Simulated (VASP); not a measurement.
A run of VASP 6.6.1 is set up as follows.

Contents of INCAR:

```
ALGO = Fast ; EDIFF = 1E-7
ENCUT = 520 ; GGA = PE
ISIF = 2 ; ISMEAR = 0
LASPH = True ; LCHARG = False
LREAL = False ; LWAVE = False
NBANDS = 26 ; NELM = 100
PREC = Accurate ; SIGMA = 0.1
```

KPOINTS

```
k-points
0
Gamma
  12 12 12
```

Contents of POSCAR:

```
In2Au
1.0
    0.0000000000      3.3479048364      3.3479048364
    3.3479048364      0.0000000000      3.3479048364
    3.3479048364      3.3479048364      0.0000000000
In Au
2 1
Direct
    0.7500000000      0.7500000000      0.7500000000
    0.2500000000      0.2500000000      0.2500000000
    0.0000000000      0.0000000000      0.0000000000
```

Potentials or basis: VASP PAW PBE potentials, release 64 (In_d, Au).

Run with:

```sh
$ cat potpaw_PBE.64/In_d/POTCAR potpaw_PBE.64/Au/POTCAR > POTCAR
$ mpirun -np 1 vasp_std > vasp.out
```

What does it give for the band gap on the k mesh?

None (metal or under the smearing width).

Predict the pressure.

-0.1 GPa.

The run has no spin-orbit coupling, so splittings on Au are missing.

Cost: the PBE single point behind this (3 atoms in its input) took 1.8 min (wall time) on one MPI rank of Intel Xeon Platinum 8488C (Sapphire Rapids). The host was shared with other jobs, which can slow a run.
